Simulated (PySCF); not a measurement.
# C8H6: electronic excitations at several levels of theory

How much do the electronic excitations of C8H6 (`C#Cc1ccccc1`) depend on the level of theory, and what does each level cost?

Computed with PySCF 2.14.0, with density-fitted response routines of our own, on a single molecule in the gas phase. Atoms are numbered from 0 throughout.

**What is known from experiment.**

The vibrationless origin of the S₁←S₀ transition lies at 35875.7 cm⁻¹ in phenylacetylene and at 35888.6 cm⁻¹ in the isotopologue with deuterium on the acetylenic carbon, both quoted from earlier work [2]. These are 0–0 energies, not vertical excitation energies.

IR-UV ion-dip spectroscopy of a cold molecular beam seeded in argon places the out-of-plane acetylenic CH wag, ν21, at 609.4 cm⁻¹ and the out-of-plane aromatic CH wag, ν19, at 753.1 cm⁻¹ [2]. In an argon matrix at 9 K, FTIR spectra show the corresponding bands at 610 and 756 cm⁻¹ [3]. Further fundamentals from the beam are ν10 at 1021.8, ν32 at 1064.0 and the aromatic CH in-plane bend ν7 at 1481.9 cm⁻¹ [2]. The C≡C stretch, ν5, is a weak band at 2119.0 cm⁻¹, 18 cm⁻¹ wide, and the ring breathing mode ν12, at 764.8 cm⁻¹, is a weak, broad component beside the stronger ν19 band [2].

Two further beam bands of the undeuterated molecule are not fundamentals: the combination ν13+ν36 at 620.6 cm⁻¹ and the overtone 2ν21 at 1217.6 cm⁻¹ [2].

The acetylenic CH stretch appears in the argon matrix as two intense multiplets centred near 3323 and 3339 cm⁻¹, explained by Fermi resonance with a combination of one quantum of C≡C stretch and two of the out-of-plane CH bend [3]. Neither centre is therefore the unperturbed stretch, and a harmonic frequency cannot be matched to either. In C₆D₅CCD the resonance is suppressed; the CD stretch in a xenon matrix is still split, probably by different matrix sites, with its highest component at 2601.5 cm⁻¹ [3].

For the acetylenic-D isotopologue in the beam, the in-plane CD wag ν35 lies at 480.6 cm⁻¹ and the weak ν13 band at 454.3 cm⁻¹ [2]. A broad feature at 1440.8 cm⁻¹ comes mainly from the aromatic CH in-plane bend ν28, and weak combinations, ν14+ν18 and ν17+ν18, lie at 1879.3 and 1896.8 cm⁻¹ [2].

The positron binding energy is 230 ± 5 meV, from the annihilation spectrum of the gas with the phenyl CH modes defining the resonant peak [1].

Some assignments are less secure. In the deuterated species, the band at 475.7 cm⁻¹ is tentatively the out-of-plane CD wag ν22, and that at 527.2 cm⁻¹ probably the out-of-plane C≡C bend ν21 [2]. The argon-matrix bands at 689 and 647 cm⁻¹ are assigned to the acetylenic CH in-plane bend and a phenyl CH out-of-plane bend, respectively [3]; the reverse order would be usual for a monosubstituted benzene.

Spectra of benzene-discharge products show the CH deformation overtone at 1210 cm⁻¹ in several mass channels, including m/z 102, with the fundamental quoted from earlier work as around 616 cm⁻¹ [4]. As these positions are shared by several ethynyl-bearing products, the beam values of 1217.6 and 609.4 cm⁻¹ are preferable for phenylacetylene itself.

Sources

[1] "Positron annihilation and binding in aromatic and other ring molecules" (2023, arXiv:2312.02779)
[2] "The Infrared Absorption Spectrum of Phenylacetylene and its Deuterated Isotopologue in the Mid- to Far-IR" (2024, arXiv:2401.13634)
[3] "An aromatic noble-gas hydride: C6H5CCXeH" (2017, doi:10.1038/s41598-017-02869-9)
[4] "Polycyclic aromatic hydrocarbon growth in a benzene discharge explored by IR-UV action spectroscopy" (2022, doi:10.1039/d2cp01631a)

The runs below aren't set against these values.

## 1. Starting geometry

14 atoms, charge 0, multiplicity 1; geometry from: GFN2-xTB.

Bonds of the start (Å): C0–C1 1.20, C1–C2 1.42, C2–C3 1.39, C3–C4 1.38, C4–C5 1.39, C5–C6 1.38, C6–C7 1.38, C7–C2 1.40, C0–H8 1.05, C3–H9 1.08, C4–H10 1.08, C5–H11 1.08, C6–H12 1.08, C7–H13 1.08.

## 2. Optimising the geometry at PBE0-D3(BJ)/def2-SVP

Job settings and geometry (Å):

```
{"job": {"xc": "PBE0", "basis": "def2-SVP", "d3": "d3bj", "grid": 2, "kind": "geom"}, "charge": 0, "multiplicity": 1}
C      2.108010     1.795920     1.563330
C      1.310000     1.120520     0.973500
C      0.371730     0.320460     0.277330
C     -0.144420     0.748100    -0.944290
C     -1.058230    -0.037240    -1.620640
C     -1.462630    -1.252940    -1.088760
C     -0.953350    -1.680180     0.125780
C     -0.037460    -0.903380     0.809130
H      2.804890     2.386300     2.079110
H      0.175880     1.696100    -1.351650
H     -1.457020     0.297290    -2.567510
H     -2.174000    -1.866880    -1.621560
H     -1.270710    -2.626130     0.540450
H      0.367270    -1.232370     1.755280
```

The log of the run:

```text
step   0  E = -307.81036826  max force = 0.014021
step   1  E = -307.81232133  max force = 0.002428
step   2  E = -307.81232927  max force = 0.003034
step   3  E = -307.81240131  max force = 0.000744
step   4  E = -307.81238544  max force = 0.001548
step   5  E = -307.81240430  max force = 0.000436
optimisation converged
```

It took 26 s on 8 threads of AMD EPYC 9R45 (Zen 5), shared host.

Step by step:

| step | energy from step 0 (eV) | largest force component (eV/Å) |
| --- | --- | --- |
| 0 | 0.0000 | 0.7210 |
| 1 | -0.0531 | 0.1249 |
| 2 | -0.0534 | 0.1560 |
| 3 | -0.0553 | 0.0383 |
| 4 | -0.0549 | 0.0796 |
| 5 | -0.0554 | 0.0224 |

Distances of close pairs at the start and the end, largest changes first:

| bond | before (Å) | after (Å) | change (Å) |
| --- | --- | --- | --- |
| C0–H8 | 1.049 | 1.074 | +0.025 |
| C1–C2 | 1.416 | 1.429 | +0.013 |
| C0–C1 | 1.200 | 1.213 | +0.013 |
| C5–H11 | 1.080 | 1.092 | +0.012 |
| C6–H12 | 1.081 | 1.092 | +0.012 |
| C4–H10 | 1.081 | 1.092 | +0.012 |
| C2–C3 | 1.393 | 1.405 | +0.012 |
| C3–H9 | 1.080 | 1.092 | +0.011 |

The end geometry stands in the next job.

| at the end point | value |
| --- | --- |
| point group (found at 0.08 Å tolerance) | C2v |
| rotational constants (GHz, main isotopes) | 5.688, 1.526, 1.203 |
| dipole moment (D) | 0.65 |

## 3. Excited states and response: CAM-B3LYP/def2-SVPD

Job settings and geometry (Å):

```
{"job": {"kind": "uv", "xc": "CAM-B3LYP", "basis": "def2-SVPD", "nstates": 12, "ntriplets": 4}, "charge": 0, "multiplicity": 1}
C      2.129592     1.813063     1.582591
C      1.325408     1.129177     0.984543
C      0.378833     0.322748     0.279828
C     -0.146073     0.749800    -0.951681
C     -1.066755    -0.040061    -1.631964
C     -1.477076    -1.261946    -1.098819
C     -0.961257    -1.693592     0.122984
C     -0.040183    -0.909620     0.809470
H      2.840937     2.419023     2.112039
H      0.177842     1.706730    -1.365108
H     -1.468605     0.301429    -2.588668
H     -2.200364    -1.879171    -1.636693
H     -1.279395    -2.649759     0.544966
H      0.367058    -1.242251     1.766013
```

Level: TDDFT CAM-B3LYP/def2-SVPD, vertical, gas phase, core orbitals frozen in the response.

The log of the run:

```text
coarse grid: 12408 points
cycle   1  E = -307.9041146065  dE =  1.458e+00  |g| = 3.036e-01  |ddm| = 5.013e+01
cycle   2  E = -307.9245095037  dE = -2.039e-02  |g| = 1.877e-01  |ddm| = 5.751e+00
cycle   3  E = -307.9327002342  dE = -8.191e-03  |g| = 5.963e-02  |ddm| = 1.977e+00
cycle   4  E = -307.9331834197  dE = -4.832e-04  |g| = 4.222e-02  |ddm| = 4.690e-01
cycle   5  E = -307.9336461368  dE = -4.627e-04  |g| = 6.103e-03  |ddm| = 2.228e-01
cycle   6  E = -307.9336545152  dE = -8.378e-06  |g| = 1.902e-03  |ddm| = 2.249e-02
final grid: 121896 points
cycle   7  E = -308.0006462632  dE = -2.840e-05  |g| = 3.867e-03  |ddm| = 5.783e-01
cycle   8  E = -308.0006444749  dE =  1.788e-06  |g| = 4.773e-03  |ddm| = 3.731e-02
cycle   9  E = -308.0006503529  dE = -5.878e-06  |g| = 7.969e-04  |ddm| = 2.001e-02
cycle  10  E = -308.0006504943  dE = -1.414e-07  |g| = 2.088e-04  |ddm| = 5.288e-03
cycle  11  E = -308.0006505042  dE = -9.870e-09  |g| = 8.692e-05  |ddm| = 1.359e-03
cycle  12  E = -308.0006505063  dE = -2.168e-09  |g| = 1.598e-05  |ddm| = 5.758e-04
cycle  13  E = -308.0006505064  dE = -6.742e-11  |g| = 3.817e-06  |ddm| = 1.404e-04
converged SCF energy = -308.0006505064

Static polarisability (au): isotropic 93.454, principal 52.480 89.131 138.751

Singlet excitations
state   eV       nm        f      main configurations
  1   5.1726    239.7   0.00059   H-1->L 0.49, H->L+1 0.47
  2   5.3196    233.1   0.29805   H->L 0.87
  3   5.6320    220.1   0.00000   H-2->L 0.89, H-2->L+9 0.08
  4   6.2600    198.1   0.00000   H->L+5 0.62, H->L+4 0.19, H-3->L+5 0.11
  5   6.5269    190.0   0.31803   H->L+1 0.50, H-1->L 0.47
  6   6.6121    187.5   0.19364   H-1->L+1 0.67, H-3->L 0.19
  7   6.7780    182.9   0.01085   H->L+2 0.91
  8   7.2281    171.5   0.63451   H-3->L 0.32, H-1->L+1 0.26, H-2->L+5 0.18
  9   7.2823    170.3   0.00233   H-2->L+1 0.92
 10   7.3508    168.7   0.00000   H-1->L+2 0.91
 11   7.4091    167.3   0.00001   H->L+3 0.86
 12   7.6738    161.6   0.00000   H-4->L 0.91

Triplet excitations (Tamm-Dancoff, eV): 3.5719 4.5605 4.5993 4.9442
```

It took 24 s on 8 threads of AMD EPYC 9R45 (Zen 5), shared host.

The orbitals next to the gap, with their largest atomic shares:

| orbital | eV | atoms |
| --- | --- | --- |
| HOMO−3 | -10.40 | C1 27 %, C0 21 %, C5 14 % |
| HOMO−2 | -9.45 | C0 42 %, C1 41 %, C2 6 % |
| HOMO−1 | -8.79 | C3 20 %, C7 20 %, C6 20 % |
| HOMO | -8.07 | C0 21 %, C1 16 %, C5 16 % |
| LUMO | -0.06 | C5 17 %, C2 16 %, C0 12 % |
| LUMO+1 | 0.62 | C6 18 %, C4 18 %, C7 18 % |
| LUMO+2 | 1.40 | C0 12 %, C1 10 %, C6 9 % |

With each of the 12 states as a Gaussian band of 0.4 eV half-width at 1/e, the curve within the window shown has maxima at 233 nm (ε 12,000), 185 nm (ε 23,000), 172 nm (ε 28,000) L/(mol cm). Beyond the last state computed it falls off for lack of states. The curve at chosen wavelengths:

```json
{"nm": "155", "ε (L/mol/cm)": "800"}
{"nm": "160", "ε (L/mol/cm)": "5512"}
{"nm": "164", "ε (L/mol/cm)": "14257"}
{"nm": "169", "ε (L/mol/cm)": "25291"}
{"nm": "173", "ε (L/mol/cm)": "27401"}
{"nm": "178", "ε (L/mol/cm)": "24245"}
{"nm": "183", "ε (L/mol/cm)": "22998"}
{"nm": "187", "ε (L/mol/cm)": "22925"}
{"nm": "192", "ε (L/mol/cm)": "19586"}
{"nm": "196", "ε (L/mol/cm)": "14298"}
{"nm": "201", "ε (L/mol/cm)": "7703"}
{"nm": "206", "ε (L/mol/cm)": "3774"}
{"nm": "210", "ε (L/mol/cm)": "2906"}
{"nm": "215", "ε (L/mol/cm)": "4107"}
{"nm": "219", "ε (L/mol/cm)": "6265"}
{"nm": "224", "ε (L/mol/cm)": "9359"}
{"nm": "229", "ε (L/mol/cm)": "11582"}
{"nm": "233", "ε (L/mol/cm)": "12084"}
{"nm": "238", "ε (L/mol/cm)": "11039"}
{"nm": "242", "ε (L/mol/cm)": "9265"}
{"nm": "247", "ε (L/mol/cm)": "6641"}
{"nm": "252", "ε (L/mol/cm)": "4255"}
{"nm": "256", "ε (L/mol/cm)": "2774"}
{"nm": "261", "ε (L/mol/cm)": "1502"}
{"nm": "265", "ε (L/mol/cm)": "869"}
{"nm": "270", "ε (L/mol/cm)": "412"}
```

Further results of this job:

| property | computed |
| --- | --- |
| dipole moment (D) | 0.69 |
| polarisability (Å³) | 13.85 |
| HOMO–LUMO gap (eV) | 8.01 |
| −ε(HOMO) (eV) | 8.07 |

## 4. Excited states and response: PBE0/def2-SVPD

Settings changed since step 3:

```diff
@@ -1,2 +1,2 @@
-{"job": {"kind": "uv", "xc": "CAM-B3LYP", "basis": "def2-SVPD", "nstates": 12, "ntriplets": 4}, "charge": 0, "multiplicity": 1}
+{"job": {"kind": "uv", "xc": "PBE0", "basis": "def2-SVPD", "nstates": 12, "ntriplets": 4}, "charge": 0, "multiplicity": 1}
 C      2.129592     1.813063     1.582591
```

With the program's defaults for keys left out, this is: TDDFT PBE0/def2-SVPD, vertical, gas phase, core orbitals frozen in the response.

The log of the run:

```text
coarse grid: 12408 points
cycle   1  E = -307.7265615374  dE =  1.226e+00  |g| = 3.489e-01  |ddm| = 3.678e+01
cycle   2  E = -307.7348317092  dE = -8.270e-03  |g| = 3.129e-01  |ddm| = 5.844e+00
cycle   3  E = -307.7612369119  dE = -2.641e-02  |g| = 4.918e-02  |ddm| = 2.997e+00
cycle   4  E = -307.7615412622  dE = -3.044e-04  |g| = 3.509e-02  |ddm| = 3.088e-01
cycle   5  E = -307.7618998006  dE = -3.585e-04  |g| = 9.314e-03  |ddm| = 1.671e-01
cycle   6  E = -307.7619182217  dE = -1.842e-05  |g| = 4.023e-03  |ddm| = 3.536e-02
cycle   7  E = -307.7619224610  dE = -4.239e-06  |g| = 9.698e-04  |ddm| = 1.928e-02
final grid: 121896 points
cycle   8  E = -307.8097143334  dE = -2.579e-05  |g| = 6.116e-03  |ddm| = 2.306e-01
cycle   9  E = -307.8097130098  dE =  1.324e-06  |g| = 6.673e-03  |ddm| = 1.300e-01
cycle  10  E = -307.8097249393  dE = -1.193e-05  |g| = 6.715e-04  |ddm| = 5.000e-02
cycle  11  E = -307.8097250567  dE = -1.174e-07  |g| = 1.691e-04  |ddm| = 6.750e-03
cycle  12  E = -307.8097250625  dE = -5.803e-09  |g| = 7.873e-05  |ddm| = 1.256e-03
cycle  13  E = -307.8097250637  dE = -1.234e-09  |g| = 3.694e-05  |ddm| = 3.508e-04
cycle  14  E = -307.8097250641  dE = -3.381e-10  |g| = 9.854e-06  |ddm| = 1.327e-04
converged SCF energy = -307.8097250641

Static polarisability (au): isotropic 94.133, principal 52.285 89.019 141.095

Singlet excitations
state   eV       nm        f      main configurations
  1   5.0648    244.8   0.00021   H->L+1 0.52, H-1->L 0.47
  2   5.2290    237.1   0.32142   H->L 0.90
  3   5.3969    229.7   0.00000   H-2->L 0.96
  4   6.2346    198.9   0.21698   H-1->L 0.47, H->L+1 0.45
  5   6.2434    198.6   0.00004   H->L+3 0.92
  6   6.5200    190.2   0.00117   H-2->L+1 0.99
  7   6.5506    189.3   0.15864   H-1->L+1 0.62, H-3->L 0.30
  8   6.6558    186.3   0.00814   H->L+2 0.98
  9   7.1468    173.5   0.50824   H-3->L 0.54, H-1->L+1 0.28
 10   7.2381    171.3   0.00000   H-1->L+2 0.97
 11   7.2750    170.4   0.00050   H->L+4 0.96
 12   7.3772    168.1   0.00000   H-4->L 0.96

Triplet excitations (Tamm-Dancoff, eV): 3.4955 4.4331 4.5358 4.8183
```

Wall time 20 s (8 threads of AMD EPYC 9R45 (Zen 5), shared host).

This run: HOMO -6.91 eV, LUMO -1.11 eV; lowest singlet 5.06 eV.

## 5. TDDFT and polarisability: PBE/def2-SVPD

Settings changed since step 4:

```diff
@@ -1,2 +1,2 @@
-{"job": {"kind": "uv", "xc": "PBE0", "basis": "def2-SVPD", "nstates": 12, "ntriplets": 4}, "charge": 0, "multiplicity": 1}
+{"job": {"kind": "uv", "xc": "PBE", "basis": "def2-SVPD", "nstates": 12, "ntriplets": 4}, "charge": 0, "multiplicity": 1}
 C      2.129592     1.813063     1.582591
```

With the program's defaults for keys left out, this is: TDDFT PBE/def2-SVPD, vertical, gas phase, core orbitals frozen in the response.

The log of the run:

```text
coarse grid: 12408 points
cycle   1  E = -307.6406562240  dE =  9.521e-01  |g| = 5.085e-01  |ddm| = 5.183e+01
cycle   2  E = -307.5881800396  dE =  5.248e-02  |g| = 6.665e-01  |ddm| = 1.261e+01
cycle   3  E = -307.7134958765  dE = -1.253e-01  |g| = 1.222e-01  |ddm| = 6.796e+00
cycle   4  E = -307.7159578600  dE = -2.462e-03  |g| = 8.352e-02  |ddm| = 8.037e-01
cycle   5  E = -307.7177187205  dE = -1.761e-03  |g| = 2.853e-02  |ddm| = 2.408e-01
cycle   6  E = -307.7179000970  dE = -1.814e-04  |g| = 1.127e-02  |ddm| = 1.231e-01
cycle   7  E = -307.7179362657  dE = -3.617e-05  |g| = 3.696e-03  |ddm| = 4.021e-02
cycle   8  E = -307.7179399349  dE = -3.669e-06  |g| = 5.910e-04  |ddm| = 1.430e-02
final grid: 121896 points
cycle   9  E = -307.7837539298  dE = -3.435e-05  |g| = 1.012e-02  |ddm| = 4.144e-01
cycle  10  E = -307.7837255559  dE =  2.837e-05  |g| = 1.423e-02  |ddm| = 2.597e-01
cycle  11  E = -307.7837810291  dE = -5.547e-05  |g| = 3.315e-03  |ddm| = 1.306e-01
cycle  12  E = -307.7837838921  dE = -2.863e-06  |g| = 1.093e-03  |ddm| = 1.519e-02
cycle  13  E = -307.7837841682  dE = -2.761e-07  |g| = 3.063e-04  |ddm| = 4.374e-03
cycle  14  E = -307.7837841940  dE = -2.586e-08  |g| = 1.085e-04  |ddm| = 1.370e-03
cycle  15  E = -307.7837841974  dE = -3.389e-09  |g| = 2.445e-05  |ddm| = 3.391e-04
cycle  16  E = -307.7837841976  dE = -1.492e-10  |g| = 8.265e-06  |ddm| = 1.283e-04
converged SCF energy = -307.7837841976

Static polarisability (au): isotropic 96.713, principal 52.806 90.901 146.430

Singlet excitations
state   eV       nm        f      main configurations
  1   4.6556    266.3   0.00014   H->L+1 0.63, H-1->L 0.37
  2   4.9061    252.7   0.00000   H-2->L 1.00
  3   4.9484    250.6   0.31598   H->L 0.90
  4   5.4382    228.0   0.00045   H-2->L+1 1.00
  5   5.6140    220.8   0.10489   H-1->L 0.51, H->L+1 0.28, H-3->L+1 0.17
  6   6.0085    206.3   0.00000   H->L+2 1.00
  7   6.0944    203.4   0.00516   H->L+3 1.00
  8   6.1370    202.0   0.01408   H-3->L 0.64, H-1->L+1 0.28
  9   6.5820    188.4   0.37139   H-1->L+1 0.53, H->L+5 0.29, H-3->L 0.11
 10   6.6243    187.2   0.00010   H-1->L+2 1.00
 11   6.6360    186.8   0.00000   H-4->L 0.99
 12   6.7359    184.1   0.00004   H-1->L+3 0.97

Triplet excitations (Tamm-Dancoff, eV): 3.4657 4.2162 4.4779 4.5045
```

Wall time 15 s (8 threads of AMD EPYC 9R45 (Zen 5), shared host).

This run: HOMO -5.95 eV, LUMO -1.95 eV; lowest singlet 4.66 eV.

## 6. Ultraviolet spectrum: B3LYP/def2-SVPD

Settings changed since step 5:

```diff
@@ -1,2 +1,2 @@
-{"job": {"kind": "uv", "xc": "PBE", "basis": "def2-SVPD", "nstates": 12, "ntriplets": 4}, "charge": 0, "multiplicity": 1}
+{"job": {"kind": "uv", "xc": "B3LYP", "basis": "def2-SVPD", "nstates": 12, "ntriplets": 4}, "charge": 0, "multiplicity": 1}
 C      2.129592     1.813063     1.582591
```

Level: TDDFT B3LYP/def2-SVPD, vertical, gas phase, core orbitals frozen in the response.

The log of the run:

```text
coarse grid: 12408 points
cycle   1  E = -308.0796545393  dE =  1.161e+00  |g| = 3.908e-01  |ddm| = 5.351e+01
cycle   2  E = -308.0810968669  dE = -1.442e-03  |g| = 3.901e-01  |ddm| = 9.655e+00
cycle   3  E = -308.1232483191  dE = -4.215e-02  |g| = 5.541e-02  |ddm| = 4.231e+00
cycle   4  E = -308.1236705339  dE = -4.222e-04  |g| = 3.787e-02  |ddm| = 3.796e-01
cycle   5  E = -308.1241015349  dE = -4.310e-04  |g| = 9.443e-03  |ddm| = 1.787e-01
cycle   6  E = -308.1241194845  dE = -1.795e-05  |g| = 4.859e-03  |ddm| = 4.611e-02
cycle   7  E = -308.1241255642  dE = -6.080e-06  |g| = 1.367e-03  |ddm| = 2.125e-02
final grid: 121896 points
cycle   8  E = -308.1886947563  dE = -3.298e-05  |g| = 5.128e-03  |ddm| = 7.631e-01
cycle   9  E = -308.1886878546  dE =  6.902e-06  |g| = 7.468e-03  |ddm| = 6.994e-02
cycle  10  E = -308.1887008355  dE = -1.298e-05  |g| = 1.962e-03  |ddm| = 4.024e-02
cycle  11  E = -308.1887018547  dE = -1.019e-06  |g| = 3.106e-04  |ddm| = 8.569e-03
cycle  12  E = -308.1887018779  dE = -2.320e-08  |g| = 1.042e-04  |ddm| = 2.482e-03
cycle  13  E = -308.1887018805  dE = -2.600e-09  |g| = 3.628e-05  |ddm| = 8.705e-04
cycle  14  E = -308.1887018808  dE = -3.191e-10  |g| = 1.334e-05  |ddm| = 1.709e-04
converged SCF energy = -308.1887018808

Static polarisability (au): isotropic 95.258, principal 52.752 90.069 142.954

Singlet excitations
state   eV       nm        f      main configurations
  1   4.9581    250.1   0.00009   H->L+1 0.54, H-1->L 0.45
  2   5.1262    241.9   0.31417   H->L 0.90
  3   5.2933    234.2   0.00000   H-2->L 0.97
  4   6.0833    203.8   0.19382   H-1->L 0.48, H->L+1 0.42
  5   6.1311    202.2   0.00000   H->L+3 0.94
  6   6.2937    197.0   0.00094   H-2->L+1 0.99
  7   6.3646    194.8   0.00752   H->L+2 0.98
  8   6.4277    192.9   0.13521   H-1->L+1 0.58, H-3->L 0.34
  9   6.9484    178.4   0.00000   H-1->L+2 0.98
 10   6.9600    178.1   0.00078   H->L+4 0.97
 11   6.9938    177.3   0.44835   H-3->L 0.52, H-1->L+1 0.29, H->L+7 0.10
 12   7.1854    172.6   0.00000   H->L+5 0.96

Triplet excitations (Tamm-Dancoff, eV): 3.5282 4.4008 4.5499 4.7433
```

Run time: 20 s. Hardware: 8 threads of AMD EPYC 9R45 (Zen 5), shared host.

Key values: HOMO -6.69 eV, LUMO -1.28 eV; lowest singlet 4.96 eV.

## 7. Run by run: electronic excitations

Excitations and ground-state properties, with basis size and wall time:

| run | lowest singlet (eV) | brightest (eV) | f | gap (eV) | α (Å³) | μ (D) | functions | time |
| --- | --- | --- | --- | --- | --- | --- | --- | --- |
| CAM-B3LYP/def2-SVPD | 5.17 | 7.23 | 0.635 | 8.01 | 13.85 | 0.69 | 208 | 24 s |
| PBE0/def2-SVPD | 5.06 | 7.15 | 0.508 | 5.80 | 13.95 | 0.68 | 208 | 20 s |
| PBE/def2-SVPD | 4.66 | 6.58 | 0.371 | 4.00 | 14.33 | 0.66 | 208 | 15 s |
| B3LYP/def2-SVPD | 4.96 | 6.99 | 0.448 | 5.41 | 14.12 | 0.69 | 208 | 20 s |

## 8. Summary of results

| quantity | value |
| --- | --- |
| point group | C2v |
| rotational constants (main isotopes) | 5.69, 1.53, 1.20 GHz |
| lowest singlet (CAM-B3LYP/def2-SVPD) | 5.17 eV (240 nm), f = 0.001 |
| brightest single state of those computed | state 8, 7.23 eV, f = 0.635 |
| lowest triplet | 3.57 eV |
| range of the lowest singlet | 4.66 to 5.17 eV |

What this shows: Single values in the summary come from the first sound run of each kind (CAM-B3LYP/def2-SVPD), which need not be the best level. Over 5 steps the energy fell by 0.055 eV; of the close pairs, C0–H8 changed most, 1.049 to 1.074 Å. The first singlet state (HOMO−1→LUMO 0.49, HOMO→LUMO+1 0.47) lies at 5.17 eV and is dark; of the 12 states computed, the strongest absorption comes from state 8 at 7.23 eV. The lowest triplet lies 1.60 eV below the lowest singlet (triplets in Tamm-Dancoff, singlets in full TDDFT). The lowest singlet runs from 4.66 eV (PBE/def2-SVPD) to 5.17 eV (CAM-B3LYP/def2-SVPD), while the orbital gap spans 4.00 to 8.01 eV: the excitation energy moves far less from run to run than the orbital gap does. The lowest state need not be the same one in every run.
